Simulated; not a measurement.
**Two self-consistent states of FeClO**

An SCF can end in more than one state. Here FeClO, a database structure at a slightly changed volume, is run from each state found earlier: which lies lowest, and what else changes?

Program: an electronic-structure code. Level of theory: DFT, PBE, with U_eff = 5.73 eV on Fe d, U_eff = 5.32 eV on O p, plane waves, PAW. These are calculated values, not measurements.

### Step 1. Geometry

The structure is orthorhombic, space group Pmmn (No. 59). Conventional cell: a = 3.290 Å, b = 3.738 Å, c = 7.925 Å, α = 90.00°, β = 90.00°, γ = 90.00°. Fe (site symmetry mm2) has 4 O at 1.87 to 2.18 Å and 2 Cl at 2.33 Å as nearest neighbours. O (site symmetry mm2) is surrounded by 4 Fe at 1.87 to 2.18 Å. Cl (site symmetry mm2) is surrounded by 2 Fe at 2.33 Å.

As a file:

```xyz
12
Lattice="3.7384 7.9253 0.0000 0.0000 7.9253 3.2898 3.7384 0.0000 3.2898" Properties=species:S:1:pos:R:3 pbc="T T T"
Fe    3.7384    8.6941    4.9346
Fe    3.7384    8.6941    1.6449
Fe    1.8692    7.1566    3.2898
Fe    5.6075    7.1566    3.2898
O     3.7384    7.2675    3.2898
O     3.7384   15.1928    3.2898
O     1.8692    0.6578    1.6449
O     5.6075    8.5831    4.9346
Cl    3.7384    2.4172    3.2898
Cl    3.7384   10.3425    3.2898
Cl    1.8692    5.5081    1.6449
Cl    5.6075   13.4334    4.9346
```

The states: A, Fe1 up, Fe2 up, Fe3 up, Fe4 up, O5 up, O6 up, O7 up, O8 up (collinear spin); B, Fe1 up, Fe2 down, Fe3 up, Fe4 down (collinear spin). Each run reads its own saved solution as saved_state.

### Step 2. Run from state A

Contents of input.yaml:

```yaml
crystal:
  lattice:
    - [3.73835733, 7.92531754, 0.0]
    - [0.0, 7.92531754, 3.28975445]
    - [3.73835733, 0.0, 3.28975445]
  atoms:
    - { symbol: Fe, position: [0.2985, 0.7985, 0.7015], spin: 4.0 }
    - { symbol: Fe, position: [0.7985, 0.2985, 0.2015], spin: 4.0 }
    - { symbol: Fe, position: [0.2015, 0.7015, 0.2985], spin: 4.0 }
    - { symbol: Fe, position: [0.7015, 0.2015, 0.7985], spin: 4.0 }
    - { symbol: O, position: [0.4585, 0.4585, 0.5415] }
    - { symbol: O, position: [0.9585, 0.9585, 0.0415] }
    - { symbol: O, position: [0.0415, 0.0415, 0.4585] }
    - { symbol: O, position: [0.5415, 0.5415, 0.9585] }
    - { symbol: Cl, position: [0.1525, 0.1525, 0.8475] }
    - { symbol: Cl, position: [0.6525, 0.6525, 0.3475] }
    - { symbol: Cl, position: [0.3475, 0.3475, 0.1525] }
    - { symbol: Cl, position: [0.8475, 0.8475, 0.6525] }
kpoints:
  mp_grid: { grid: [4, 4, 4], shift: [0, 0, 0] }
magnetization:
  spin_polarized: true
scf:
  occupations: { method: fermi_dirac, width: 0.1167 }
  lower_state_search: "off"
  max_iter: 200
hamiltonian:
  pseudopotentials: { kind: paw }
  xc: pbe
  hubbard:
    projectors: all-electron-ortho-atomic
    sites:
      - { species: Fe, l: d, u_eff: 5.73 }
      - { species: O, l: p, u_eff: 5.32 }
basis:
  ecutwfc: 420
  fft_grid_basis: typed
output:
  forces: true
  stress: true
  eigenvalues: true
  bader: true
  populations: true
  elf: true
  write_potential: true
  volumetric_format: npy
  dos:
    e_range: [-12, 8]
    de: 0.05
    projected: { site_lists: { Cl: [Cl], Fe: [Fe], O: [O] } }
checkpoint:
  read: saved_state
```

The program printed (excerpt; [...] marks lines left out):

```text
Warning: checkpoint.read: basis.xc_grid differs: saved 1, current 2 (points along each axis for each point of the dense box; where the key is left out runs that use forces, runs that use the stress, dielectric runs by a finite field, finite-displacement phonons, runs of [...]
Warning: RAYON_NUM_THREADS=2 ignored (pool sized by the plan → 2); use --threads N
Fe: projections on atomic orbitals take those of the free atom [Ne] 3s2 3p6 3d6 4s2, of charge +0.00 (hamiltonian.pseudopotentials.projection_atoms); the dataset's partial waves leave at most 1.1e-6 of an orbital's norm unspanned inside its sphere
O: projections on atomic orbitals take those of the free atom [He] 2s2 2p4, of charge +0.00 (hamiltonian.pseudopotentials.projection_atoms); the dataset's partial waves leave at most 1.9e-8 of an orbital's norm unspanned inside its sphere
Cl: projections on atomic orbitals take those of the free atom [Ne] 3s2 3p5, of charge +0.00 (hamiltonian.pseudopotentials.projection_atoms); the dataset's partial waves leave at most 2.1e-7 of an orbital's norm unspanned inside its sphere
band count auto-derived: 81 (N_el = 116.0; filled up to band 58; 80 by the electrons, moments and atoms)
[...]
Pseudopotentials: kind: paw
Pseudopotential: Fe, paw, valence charge 16, recommended cutoff 420 eV (normal), Fe.paw
Pseudopotential: O, paw, valence charge 6, recommended cutoff 420 eV (normal), O.paw
Pseudopotential: Cl, paw, valence charge 7, recommended cutoff 420 eV (normal), Cl.paw
Functional definition: PBE
[...]
Crystal: 12 atoms, lattice volume = 194.936 Å³
[...]
  atom   4  Fe    -0.00000000    -0.99761159     0.00000000
  atom   5  O     -0.00000000     1.80528039     0.00000000
  atom   6  O     -0.00000000     1.80528039     0.00000000
  atom   7  O      0.00000000    -1.80528039    -0.00000000
  atom   8  O      0.00000000    -1.80528039    -0.00000000
[...]
--- Stress (GPa, compression-positive) ---
       21.411959       0.000000      -0.000000
        0.000000       8.108056      -0.000000
       -0.000000      -0.000000       9.370787
  P = ⅓ Tr σ = 12.9636 GPa (129.636 kbar)
--- Band table (eV; the first three rows and the last of 36) ---
[...]
Occupation matrices written to <dir>
--- Löwdin populations: 12 sites ---
  site symbol       q [e]    m [muB]
     0     Fe     14.3421     4.1502
     1     Fe     14.3421     4.1502
     2     Fe     14.3421     4.1502
     3     Fe     14.3421     4.1502
     4      O      7.1006     0.4538
     5      O      7.1006     0.4538
     6      O      7.1006     0.4538
     7      O      7.1006     0.4538
     8     Cl      7.3786     0.3717
     9     Cl      7.3786     0.3717
    10     Cl      7.3786     0.3717
    11     Cl      7.3786     0.3717
  spilling = 0.006162 (of n_electrons = 116.000000)
--- Bader charges: 12 sites ---
  site symbol  charge [e]  shift [e]    m [muB]
     0     Fe      1.8683     0.0003     4.2689
     1     Fe      1.8683     0.0003     4.2689
     2     Fe      1.8683     0.0003     4.2689
     3     Fe      1.8683     0.0003     4.2689
     4      O     -1.3524     0.0014     0.3965
     5      O     -1.3525     0.0014     0.3965
     6      O     -1.3525     0.0014     0.3965
     7      O     -1.3525     0.0014     0.3965
     8     Cl     -0.5158     0.0011     0.3345
     9     Cl     -0.5158     0.0011     0.3345
    10     Cl     -0.5158     0.0011     0.3345
    11     Cl     -0.5158     0.0011     0.3345
  estimated error of the sums over rays = 3.5e-4 e
```

Run time: 77 s. Hardware: 2 threads of an Arm CPU, shared host; peak memory 0.94 GiB.

### Step 3. State A: levels and charges

States per cell by energy window, from dos.tsv and pdos.tsv (tetrahedra; eV from the Fermi level):

| from | to | total | up | down | Cl p | Fe d | O p |
| --- | --- | --- | --- | --- | --- | --- | --- |
| -9.0 | -8.0 | 9.00 | 9.00 | 0.00 | 0.17 | 8.28 | 0.37 |
| -8.0 | -7.0 | 2.43 | 2.04 | 0.39 | 0.10 | 1.63 | 0.42 |
| -7.0 | -6.0 | 3.15 | 0.99 | 2.16 | 0.17 | 0.45 | 2.17 |
| -6.0 | -5.0 | 8.26 | 4.62 | 3.63 | 1.18 | 1.27 | 5.02 |
| -5.0 | -4.0 | 8.25 | 2.82 | 5.42 | 1.63 | 1.27 | 4.93 |
| -4.0 | -3.0 | 7.47 | 3.73 | 3.74 | 2.97 | 0.96 | 3.30 |
| -3.0 | -2.0 | 8.27 | 3.92 | 4.36 | 5.86 | 0.87 | 1.25 |
| -2.0 | -1.0 | 12.08 | 7.78 | 4.31 | 9.39 | 0.69 | 1.87 |
| -1.0 | 0.0 | 0.15 | 0.15 | 0.00 | 0.12 | 0.01 | 0.02 |
| 0.0 | 1.0 | 0.00 | 0.00 | 0.00 | 0.00 | 0.00 | 0.00 |
| 1.0 | 2.0 | 11.49 | 0.00 | 11.49 | 1.04 | 9.74 | 0.48 |
| 2.0 | 3.0 | 6.84 | 0.00 | 6.84 | 0.31 | 5.63 | 0.72 |
| 3.0 | 4.0 | 1.67 | 0.00 | 1.67 | 0.16 | 1.02 | 0.38 |
| 4.0 | 5.0 | 0.00 | 0.00 | 0.00 | 0.00 | 0.00 | 0.00 |

On the mesh the valence top lies at -0.87 eV and the conduction bottom at 0.95 eV on this scale.

By element, from the tables in the log (a charge is positive for electrons lost): Löwdin charges also hold the electrons that the projection spills.

| element | atoms | Bader charge (e) | Bader volume (Å³) | Löwdin charge (e) | Bader moment, size (μB) |
| --- | --- | --- | --- | --- | --- |
| Fe | 4 | +1.87 | 7.7 | +1.66 | 4.27 |
| O | 4 | -1.35 | 12.1 | -1.10 | 0.40 |
| Cl | 4 | -0.52 | 28.7 | -0.38 | 0.33 |

The Löwdin projection spills 0.6 % of the electrons and depends on the orbitals chosen; where it disagrees with Bader's partition, neither is an observable.

Eigenvalues of the corrected shells' occupation matrices (the six least like closed shells):

| atom | shell | spin | eigenvalues |
| --- | --- | --- | --- |
| Fe1 | d | up | 0.99 1.00 1.00 1.00 1.00 |
| Fe1 | d | down | 0.04 0.09 0.09 0.25 0.30 |
| Fe2 | d | up | 0.99 1.00 1.00 1.00 1.00 |
| Fe2 | d | down | 0.04 0.09 0.09 0.25 0.30 |
| Fe3 | d | up | 0.99 1.00 1.00 1.00 1.00 |
| Fe3 | d | down | 0.04 0.09 0.09 0.25 0.30 |
| Fe4 | d | up | 0.99 1.00 1.00 1.00 1.00 |
| Fe4 | d | down | 0.04 0.09 0.09 0.25 0.30 |
| O5 | p | up | 0.92 0.95 0.97 |
| O5 | p | down | 0.81 0.83 0.83 |
| O6 | p | up | 0.92 0.95 0.97 |
| O6 | p | down | 0.81 0.83 0.83 |

The main site moments: Fe1 up, Fe2 up, Fe3 up, Fe4 up, O5 up, O6 up, O7 up, O8 up.

### Step 4. Run from state B

Contents of input.yaml:

```yaml
crystal:
  lattice:
    - [3.73835733, 7.92531754, 0.0]
    - [0.0, 7.92531754, 3.28975445]
    - [3.73835733, 0.0, 3.28975445]
  atoms:
    - { symbol: Fe, position: [0.2985, 0.7985, 0.7015], spin: 4.0 }
    - { symbol: Fe, position: [0.7985, 0.2985, 0.2015], spin: -4.0 }
    - { symbol: Fe, position: [0.2015, 0.7015, 0.2985], spin: 4.0 }
    - { symbol: Fe, position: [0.7015, 0.2015, 0.7985], spin: -4.0 }
    - { symbol: O, position: [0.4585, 0.4585, 0.5415], spin: 0.0 }
    - { symbol: O, position: [0.9585, 0.9585, 0.0415], spin: 0.0 }
    - { symbol: O, position: [0.0415, 0.0415, 0.4585], spin: 0.0 }
    - { symbol: O, position: [0.5415, 0.5415, 0.9585], spin: 0.0 }
    - { symbol: Cl, position: [0.1525, 0.1525, 0.8475], spin: 0.0 }
    - { symbol: Cl, position: [0.6525, 0.6525, 0.3475], spin: 0.0 }
    - { symbol: Cl, position: [0.3475, 0.3475, 0.1525], spin: 0.0 }
    - { symbol: Cl, position: [0.8475, 0.8475, 0.6525], spin: 0.0 }
kpoints:
  mp_grid: { grid: [4, 4, 4], shift: [0, 0, 0] }
  band_path:
    path:
      - [0.0, 0.0, 0.0]
      - [0.0, 0.5, 0.5]
      - [0.5, 0.5, 1.0]
      - [0.5, 0.0, 0.5]
      - [0.0, 0.0, 0.0]
      - [0.5, 0.5, 0.0]
      - [0.5, 1.0, 0.5]
      - [1.0, 1.0, 1.0]
      - [1.0, 0.5, 0.5]
      - [0.5, 0.5, 0.0]
      - [0.0, 0.5, 0.5]
    npoints: 6
magnetization:
  spin_polarized: true
scf:
  occupations: { method: fermi_dirac, width: 0.1167 }
  lower_state_search: "off"
  max_iter: 200
hamiltonian:
  pseudopotentials: { kind: paw }
  xc: pbe
  hubbard:
    projectors: all-electron-ortho-atomic
    sites:
      - { species: Fe, l: d, u_eff: 5.73 }
      - { species: O, l: p, u_eff: 5.32 }
basis:
  ecutwfc: 420
  fft_grid_basis: typed
output:
  forces: true
  stress: true
  eigenvalues: true
  bader: true
  populations: true
  elf: true
  write_potential: true
  volumetric_format: npy
  dos:
    e_range: [-12, 8]
    de: 0.05
    projected: { site_lists: { Cl: [Cl], Fe: [Fe], O: [O] } }
checkpoint:
  read: saved_state
```

The program printed (excerpt; [...] marks lines left out):

```text
Warning: checkpoint.read: basis.xc_grid differs: saved 1, current 2 (points along each axis for each point of the dense box; where the key is left out runs that use forces, runs that use the stress, dielectric runs by a finite field, finite-displacement phonons, runs of [...]
Warning: RAYON_NUM_THREADS=2 ignored (pool sized by the plan → 2); use --threads N
Fe: projections on atomic orbitals take those of the free atom [Ne] 3s2 3p6 3d6 4s2, of charge +0.00 (hamiltonian.pseudopotentials.projection_atoms); the dataset's partial waves leave at most 1.1e-6 of an orbital's norm unspanned inside its sphere
O: projections on atomic orbitals take those of the free atom [He] 2s2 2p4, of charge +0.00 (hamiltonian.pseudopotentials.projection_atoms); the dataset's partial waves leave at most 1.9e-8 of an orbital's norm unspanned inside its sphere
[...]
--- Löwdin populations: 12 sites ---
  site symbol       q [e]    m [muB]
     0     Fe     14.3451     4.1335
     1     Fe     14.3451    -4.1335
     2     Fe     14.3451     4.1335
     3     Fe     14.3451    -4.1335
     4      O      7.1009    -0.0000
     5      O      7.1009    -0.0000
     6      O      7.1009    -0.0000
     7      O      7.1009    -0.0000
     8     Cl      7.3754    -0.0000
     9     Cl      7.3754    -0.0000
    10     Cl      7.3754    -0.0000
    11     Cl      7.3754    -0.0000
  spilling = 0.006158 (of n_electrons = 116.000000)
--- Bader charges: 12 sites ---
  site symbol  charge [e]  shift [e]    m [muB]
     0     Fe      1.8689     0.0003     4.2344
     1     Fe      1.8689     0.0003    -4.2344
     2     Fe      1.8689     0.0003     4.2344
     3     Fe      1.8689     0.0003    -4.2344
     4      O     -1.3536     0.0014     0.0000
     5      O     -1.3536     0.0014     0.0000
     6      O     -1.3535     0.0014     0.0000
     7      O     -1.3535     0.0014     0.0000
     8     Cl     -0.5154     0.0011     0.0000
     9     Cl     -0.5154     0.0011     0.0000
    10     Cl     -0.5154     0.0011     0.0000
    11     Cl     -0.5154     0.0011     0.0000
  estimated error of the sums over rays = 3.6e-4 e
```

It took 2.1 min on 2 threads of an Arm CPU, shared host; peak memory 1.7 GiB.

### Step 5. State B: levels and charges

States per cell by energy window, from dos.tsv and pdos.tsv (tetrahedra; eV from the Fermi level):

| from | to | total | up | down | Cl p | Fe d | O p |
| --- | --- | --- | --- | --- | --- | --- | --- |
| -10.0 | -9.0 | 8.11 | 4.06 | 4.06 | 0.06 | 6.38 | 1.41 |
| -9.0 | -8.0 | 11.90 | 5.94 | 5.94 | 0.22 | 10.44 | 0.83 |
| -8.0 | -7.0 | 0.00 | 0.00 | 0.00 | 0.00 | 0.00 | 0.00 |
| -7.0 | -6.0 | 5.83 | 2.92 | 2.92 | 0.42 | 1.04 | 3.69 |
| -6.0 | -5.0 | 5.48 | 2.74 | 2.74 | 0.98 | 0.62 | 3.42 |
| -5.0 | -4.0 | 8.66 | 4.33 | 4.33 | 1.86 | 1.29 | 5.03 |
| -4.0 | -3.0 | 7.59 | 3.79 | 3.79 | 3.33 | 0.92 | 3.04 |
| -3.0 | -2.0 | 8.30 | 4.16 | 4.16 | 5.25 | 1.02 | 1.79 |
| -2.0 | -1.0 | 12.17 | 6.07 | 6.07 | 9.53 | 0.74 | 1.68 |
| -1.0 | 0.0 | 0.00 | 0.00 | 0.00 | 0.00 | 0.00 | 0.00 |
| 0.0 | 1.0 | 0.00 | 0.00 | 0.00 | 0.00 | 0.00 | 0.00 |
| 1.0 | 2.0 | 12.07 | 6.04 | 6.04 | 1.05 | 10.21 | 0.64 |
| 2.0 | 3.0 | 7.91 | 3.96 | 3.96 | 0.47 | 6.15 | 0.97 |
| 3.0 | 4.0 | 0.00 | 0.00 | 0.00 | 0.00 | 0.00 | 0.00 |
| 4.0 | 5.0 | 0.00 | 0.00 | 0.00 | 0.00 | 0.00 | 0.00 |

On the mesh the valence top lies at -1.18 eV and the conduction bottom at 1.16 eV on this scale.

Gathered by element (positive charge: electrons given up): Löwdin charges also hold the electrons that the projection spills.

| element | atoms | Bader charge (e) | Bader volume (Å³) | Löwdin charge (e) | Bader moment, size (μB) |
| --- | --- | --- | --- | --- | --- |
| Fe | 4 | +1.87 | 7.7 | +1.66 | 4.23 |
| O | 4 | -1.35 | 12.1 | -1.10 | 0.00 |
| Cl | 4 | -0.52 | 28.7 | -0.38 | 0.00 |

Löwdin charges rest on a small set of atomic orbitals that misses 0.6 % of the electrons, so they need not add up to the cell's charge and can differ from Bader's even in sign.

Eigenvalues of the corrected shells' occupation matrices (the six least like closed shells):

| atom | shell | spin | eigenvalues |
| --- | --- | --- | --- |
| Fe1 | d | up | 0.98 1.00 1.00 1.00 1.00 |
| Fe1 | d | down | 0.05 0.08 0.09 0.28 0.29 |
| Fe2 | d | up | 0.05 0.08 0.09 0.28 0.29 |
| Fe2 | d | down | 0.98 1.00 1.00 1.00 1.00 |
| Fe3 | d | up | 0.98 1.00 1.00 1.00 1.00 |
| Fe3 | d | down | 0.05 0.08 0.09 0.28 0.29 |
| Fe4 | d | up | 0.05 0.08 0.09 0.28 0.29 |
| Fe4 | d | down | 0.98 1.00 1.00 1.00 1.00 |
| O5 | p | up | 0.86 0.87 0.92 |
| O5 | p | down | 0.86 0.87 0.92 |
| O6 | p | up | 0.86 0.87 0.92 |
| O6 | p | down | 0.86 0.87 0.92 |

The main site moments: Fe1 up, Fe2 down, Fe3 up, Fe4 down.

### Step 6. The states side by side

| state | free energy (meV/atom) | largest site moment (μB) | size of the net moment (μB/cell) | gap (eV) | pressure (GPa) | largest force (eV/Å) | SCF cycles |
| --- | --- | --- | --- | --- | --- | --- | --- |
| A | 14.5 | 3.86 | 20.00 | 1.83 | 13.0 | 1.81 | 9 |
| B | 0.0 | 3.84 | 0.00 | 2.33 | 12.1 | 1.83 | 9 |

What this shows: State B wins by 14.5 meV per atom over A. The atoms are far from rest (forces to 1.8 eV/Å), so order and character hold for this geometry alone. Gaps that take in a band path and gaps read on the mesh alone aren't sampled alike. At the same volume their pressures differ by 0.8 GPa. Every run converged, so convergence alone does not show that a state is the lowest.

Limits of this run: gaps of Fe, Co and Ni magnets can come out low on these datasets.
